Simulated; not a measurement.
Molecular dynamics on a 2×2×2 supercell (16 atoms) of TlI (Pm-3m), relaxed with r2SCAN+rVV10. Forces come from PBE in a plane-wave code: a Langevin thermostat at fixed volume, 800 K, steps of 3 fs. Spin polarisation is off, nuclei are classical, and the run is far too short for thermal averages.

```yaml
crystal:
  lattice:
    - [8.3728496958, 0.0, 0.0]
    - [0.0, 8.3728496958, 0.0]
    - [0.0, 0.0, 8.3728496958]
  atoms:
    - { symbol: Tl, position: [0.0, 0.0, 0.0] }
    - { symbol: I, position: [0.25, 0.25, 0.25] }
    - { symbol: Tl, position: [0.0, 0.0, 0.5] }
    - { symbol: I, position: [0.25, 0.25, 0.75] }
    - { symbol: Tl, position: [0.0, 0.5, 0.0] }
    - { symbol: I, position: [0.25, 0.75, 0.25] }
    - { symbol: Tl, position: [0.0, 0.5, 0.5] }
    - { symbol: I, position: [0.25, 0.75, 0.75] }
    - { symbol: Tl, position: [0.5, 0.0, 0.0] }
    - { symbol: I, position: [0.75, 0.25, 0.25] }
    - { symbol: Tl, position: [0.5, 0.0, 0.5] }
    - { symbol: I, position: [0.75, 0.25, 0.75] }
    - { symbol: Tl, position: [0.5, 0.5, 0.0] }
    - { symbol: I, position: [0.75, 0.75, 0.25] }
    - { symbol: Tl, position: [0.5, 0.5, 0.5] }
    - { symbol: I, position: [0.75, 0.75, 0.75] }
kpoints:
  mp_grid: { grid: [2, 2, 2] }
hamiltonian:
  xc: pbe
scf:
  occupations: { method: fermi_dirac, width: 0.069 }
md:
  ensemble: nvt_langevin
  temperature: 800
  timestep: 3.0
  n_steps: 30
  initial_velocities: maxwell_boltzmann
  seed: 5648
```

Run as `dft run input.yaml --threads 4 --pin off --max-ram 3686MiB --backend cpu --events-out ev --progress --plain --runs-dir out`.

Problem. It ran on 4 threads of Arm Neoverse V1, with other jobs on the host, load about 0.8 per core. About how long did it take, and what peak of host memory did it reach?

Solution. About 4.9 min, with a peak of 2.3 GiB.

| step | t (fs) | T (K) | free energy F from step 0 (meV/atom) | kinetic energy (meV/atom) | largest force (eV/Å) |
| --- | --- | --- | --- | --- | --- |
| 0 | 0 | 750 | 0.0 | 96.9 | 0.00 |
| 1 | 3 | 712 | 0.1 | 92.0 | 0.03 |
| 2 | 6 | 760 | 0.2 | 98.3 | 0.06 |
| 3 | 9 | 790 | 0.5 | 102.1 | 0.08 |
| 4 | 12 | 821 | 0.9 | 106.1 | 0.11 |
| 5 | 15 | 768 | 1.5 | 99.3 | 0.13 |
| 6 | 18 | 761 | 2.1 | 98.4 | 0.16 |
| 7 | 21 | 777 | 2.8 | 100.5 | 0.19 |
| 8 | 24 | 763 | 3.7 | 98.7 | 0.22 |
| 9 | 27 | 751 | 4.7 | 97.1 | 0.24 |
| 10 | 30 | 660 | 5.8 | 85.4 | 0.27 |
| 11 | 33 | 620 | 7.0 | 80.1 | 0.30 |
| 12 | 36 | 624 | 8.2 | 80.7 | 0.33 |
| 13 | 39 | 619 | 9.3 | 80.0 | 0.35 |
| 14 | 42 | 627 | 10.4 | 81.1 | 0.37 |
| 15 | 45 | 586 | 11.6 | 75.7 | 0.39 |
| 16 | 48 | 602 | 12.9 | 77.8 | 0.42 |
| 17 | 51 | 504 | 14.1 | 65.2 | 0.45 |
| 18 | 54 | 465 | 15.2 | 60.2 | 0.48 |
| 19 | 57 | 461 | 16.3 | 59.5 | 0.50 |
| 20 | 60 | 457 | 17.4 | 59.1 | 0.53 |
| 21 | 63 | 549 | 18.4 | 70.9 | 0.55 |
| 22 | 66 | 591 | 19.2 | 76.4 | 0.56 |
| 23 | 69 | 539 | 19.8 | 69.7 | 0.58 |
| 24 | 72 | 501 | 20.4 | 64.8 | 0.58 |
| 25 | 75 | 482 | 20.9 | 62.3 | 0.59 |
| 26 | 78 | 507 | 21.4 | 65.5 | 0.60 |
| 27 | 81 | 518 | 21.9 | 66.9 | 0.61 |
| 28 | 84 | 481 | 22.4 | 62.2 | 0.62 |
| 29 | 87 | 528 | 22.9 | 68.2 | 0.62 |
| 30 | 90 | 571 | 23.4 | 73.8 | 0.63 |

The temperature starts at 750 K, is lowest at step 20 (457 K, 60 fs) and ends at 571 K. The thermostat hasn't had time to restore it. The atoms start on their lattice sites with kinetic energy alone, so much of it first passes into potential energy. By the last step the atoms have moved 0.21 Å in the root mean square, the drift of the whole cell taken out, 0.29 Å at most.

Positions (Å) and forces (eV/Å) at step 30:
```
Tl  -0.068   0.171   0.100    -0.097  -0.148   0.020
I    2.183   2.218   2.050     0.051   0.016  -0.094
Tl   0.112  -0.168   4.336    -0.168   0.035  -0.119
I    2.085   1.924   6.154     0.276   0.068   0.217
Tl   0.115   4.180   0.012    -0.172   0.104  -0.027
I    2.003   6.427   2.129     0.262  -0.094  -0.298
Tl   0.021   4.146   4.196    -0.037   0.070  -0.081
I    2.269   6.119   6.147    -0.203   0.240   0.267
Tl   4.003   0.040   0.056     0.158  -0.030  -0.045
I    6.423   1.920   2.299    -0.006   0.008  -0.443
Tl   4.205   0.182   4.058     0.079  -0.228   0.106
I    6.556   2.111   6.108    -0.397   0.031   0.484
Tl   4.062   4.300  -0.164     0.277  -0.103   0.237
I    6.332   6.025   2.007    -0.205   0.062  -0.079
Tl   4.170   4.165   4.348     0.236  -0.013  -0.280
I    6.374   6.310   6.202    -0.054  -0.017   0.135
```
